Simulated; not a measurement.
AlRh:

```xyz
2
Lattice="2.9773 0.0000 0.0000 0.0000 2.9773 0.0000 0.0000 0.0000 2.9773" Properties=species:S:1:pos:R:3 pbc="T T T"
Rh    1.4887    1.4887    1.4887
Al    0.0000    0.0000    0.0000
```

The cell comes from a database or a generator and needn't be the stable form of this composition.

Program: an electronic-structure code. Alike in all runs: task band structure; potentials or basis built-in PAW; no spin polarisation; cell as given; k mesh 9 × 9 × 9; smearing fermi-dirac 0.05 eV.

Problem. Order these runs on this cell by their pressure, lowest first.
A. level r2SCAN; cutoff (eV) 500
B. level PBE; cutoff (eV) 420
C. level RPBE; cutoff (eV) 420
D. level LDA; cutoff (eV) 420
E. level BLYP; cutoff (eV) 420

Solution. D (-6.2 GPa), A (0.0 GPa), B (4.8 GPa), C (8.5 GPa), E (11.6 GPa).

Caveats: the PAW data sets come from PBE, with cores solved anew for the run's functional, which leaves a small shift of forces and pressure (some runs).

Run times: 5 timed runs behind this (inputs of 2 atoms) took 0.85 to 2 s of wall time each (median 0.92 s), on 2 threads of Arm Neoverse V2. The hosts were shared with other jobs. The program was a development build.
